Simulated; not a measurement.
Crystal: YOF.

```xyz
6
Lattice="3.8323 0.0000 0.0000 0.0000 3.8323 0.0000 0.0000 0.0000 5.4467" Properties=species:S:1:pos:R:3 pbc="T T T"
Y     0.0000    1.9161    1.5715
Y     1.9161    0.0000    3.8752
F     0.0000    0.0000    0.0000
F     1.9161    1.9161    0.0000
O     1.9161    1.9161    2.7233
O     0.0000    0.0000    2.7233
```

The cell comes from a database or a generator and needn't be the stable form of this composition.

- Program: an electronic-structure code
- Task: single point
- Functional: PBE
- Potentials or basis: built-in PAW
- Cutoff: 420 eV (not typed: the program's choice for these potentials)
- k mesh: 7 × 7 × 5
- Occupations: fermi-dirac, width 0.05 eV
- Spin: no spin polarisation

On this cell: pressure 3.0 GPa; largest force 0.070 eV/Å; band gap on the k mesh 5.13 eV, indirect (least direct gap 5.36 eV).

The same run follows on a disturbed copy (atoms moved at random, drawn with an rms of 0.05 Å):

```
Y F O
1.0
     3.83227    0.00000    0.00000
     0.00000    3.83227    0.00000
     0.00000    0.00000    5.44666
Y F O
2 2 2
Direct
  0.00400 0.50111 0.28720
  0.50083 0.99302 0.71340
  0.99500 0.98644 0.00212
  0.49374 0.49894 0.00335
  0.49931 0.48733 0.50240
  0.00290 0.99141 0.49801
```

Q: What does the disturbed cell give?

A: The energy moves by +3.2 meV/atom; pressure 2.9 GPa; largest force 0.448 eV/Å; band gap on the k mesh 5.07 eV, indirect (least direct gap 5.29 eV).

Forces on the atoms (eV/Å):
```
Y   -0.125 -0.298  0.311
Y    0.014 -0.093 -0.294
F    0.018  0.165 -0.137
F    0.050 -0.136 -0.058
O    0.146  0.266  0.007
O   -0.103  0.096  0.169
```

Stress tensor (GPa, compression positive):
```
2.45 0.00 0.27
0.00 3.12 0.06
0.27 0.06 3.02
```

Caveats: odd divisions of the mesh miss points on the zone boundary, where band edges often lie, so the gap on the mesh can be too wide.

A k mesh can miss the band edges.

Of two timed runs behind this (PBE single point; inputs of 6 atoms), the shorter needed 2.3 s of wall time and the longer 15 s, on 2 threads of Arm Neoverse V2. Launch command: `dft run input.yaml --threads 2 --pin off --max-ram 5120MiB --backend cpu --events-out ev --progress --plain --runs-dir out`. The hosts were shared, and the program was a development build.
